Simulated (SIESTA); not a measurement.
The system is MgCl2, a slab with vacuum.

```
CELL_PARAMETERS angstrom
3.64100 0.00000 0.00000
-1.82050 3.15320 0.00000
0.00000 0.00000 23.65342
ATOMIC_POSITIONS crystal
Cl 0.66667 0.33333 0.31708
Mg 0.00000 0.00000 0.37471
Cl 0.33333 0.66667 0.43234
Cl 0.66667 0.33333 0.56766
Mg 0.00000 0.00000 0.62529
Cl 0.33333 0.66667 0.68292
```

Base run:

| Property | Result |
| --- | --- |
| Program | SIESTA 5.4.2 |
| Functional | optB88-vdW |
| Potentials or basis | PseudoDojo 0.4 standard (PBE files) |
| Basis | DZP (energy shift 0.003 Ry; two zetas on semicore shells) |
| Grid cutoff | 800 Ry |
| Energy shift | 0.003 Ry |
| k mesh | 8 × 8 × 1 |
| Occupations | fermi-dirac, width 0.05 eV |
| Spin | no spin polarisation |

Its results: band gap on the k mesh 6.11 eV, indirect (least direct gap 6.17 eV); largest force 0.428 eV/Å.

Task: After a change of settings the same cell gave: band gap on the k mesh 6.31 eV, indirect (least direct gap 6.36 eV); largest force 0.558 eV/Å. Which change was it?
A. functional from optB88-vdW to vdW-DF-C09
B. functional from optB88-vdW to vdW-DF
C. functional from optB88-vdW to VV10
D. functional from optB88-vdW to vdW-DF2

Result: B.

Caveats: the potentials were made for another functional, which shifts forces and pressure; the basis of atomic orbitals isn't converged, which shifts pressures, moduli and gaps.

Time and hardware: 7 timed runs behind this (inputs of 6 atoms) took 37 s to 2.2 min of wall time each (median 2.1 min), on one thread of Intel Xeon 6975P-C (Granite Rapids). Of these: PBE single point, 37 s; vdW-DF single point, 2.1 min; optB88-vdW single point, 2.1 min; vdW-DF2 single point, 2.2 min. The times give a sense of scale, and aren't a controlled comparison. The hosts were shared with other jobs.
